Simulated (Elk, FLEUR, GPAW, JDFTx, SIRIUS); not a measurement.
## Ge: energy against volume and a worked fit

```
Ge
1.0
     0.00000    2.82891    2.82891
     2.82891    0.00000    2.82891
     2.82891    2.82891    0.00000
Ge
2
Direct
  0.75000 0.75000 0.75000
  0.50000 0.50000 0.50000
```

The cell was scaled at fixed shape and fractions and run with SIRIUS, PseudoDojo 0.4.1 PBEsol standard (scalar relativistic), cutoff 1078 eV; PBEsol, k mesh 8 × 8 × 8 on the cell of 2 atoms, fermi-dirac occupations of 0.05 eV, no spin polarisation, no spin-orbit coupling. Energies are those that the program minimises, any entropy of the smearing included. For a metal such a mesh isn't converged to the digits shown.

```tsv
V (Å³/atom)	energy over the lowest row (meV/atom)
21.2807	25.38
21.7334	12.12
22.1862	3.88
22.6390	0.02
23.0918	0.00
23.5446	?
23.9973	10.18
```

Fit the third-order Birch-Murnaghan form, give V0, B0 and B′, and predict the energy left open.

With y = (V0/V)^(2/3), E = E0 + (9 V0 B0/16) [(y - 1)³ B′ + (y - 1)² (6 - 4y)]. Least squares through the rows shown give V0 = 22.8586 Å³/atom, E0 = -0.45 meV, B0 = 66.04 GPa (1 eV/Å³ = 160.218 GPa) and B′ = 4.88, with a largest miss of 0.03 meV. At V = 23.5446 the form with these constants gives 3.55 meV; the run gave 3.50 meV an atom. Other set-ups at this level, from all their volumes (Å³/atom, GPa): Elk, all-electron APW+lo, large basis: V0 22.857, B0 66.25; FLEUR, all-electron, FLAPW: V0 22.853, B0 66.47; GPAW, PAW data sets generated for this functional: V0 22.959, B0 67.17; JDFTx, PseudoDojo-SR-PBEsol-0.4.1-standard with smoothed tails: V0 22.861, B0 66.12. Measured volume: 22.64 Å³/atom at 298.15 K (COD entry, doi:10.1107/S0021889875010965), so the fit lies +1.0 % from it. Measured modulus: 75.8 GPa (arxiv:1908.00180), so the fit lies -12.9 % from it. The runs are for a static lattice.

The energy rises more steeply on compression than on expansion, as expected when Pauli repulsion and kinetic energy outgrow the gain from sp³ bonding; the positive B′ expresses the same asymmetry. The fit predicts the omitted point to within a small fraction of a meV, which supports interpolation but says little about strong compression.

The close agreement with both all-electron codes suggests that the larger volume and low modulus come mainly from PBEsol rather than the pseudopotential. GPAW is the exception in volume, and it pairs the largest volume with the highest modulus, against the usual softening of a stretched lattice, which probably reflects its data set.

Overexpansion alone doesn't explain the soft lattice: with B′ of 4.88, compressing to the measured volume would recover only a minor part of the missing stiffness. The rest probably lies in the functional's description of how the covalent bonds respond to strain. Zero-point and thermal motion would normally expand and soften the lattice further, so including them should widen both discrepancies.

Wall times with 2 atoms in the input: PBEsol equation of state in GPAW, 70 s on one thread of Arm Neoverse V1. Each time covers all that its run computed. The hosts were shared, so the times are rough.
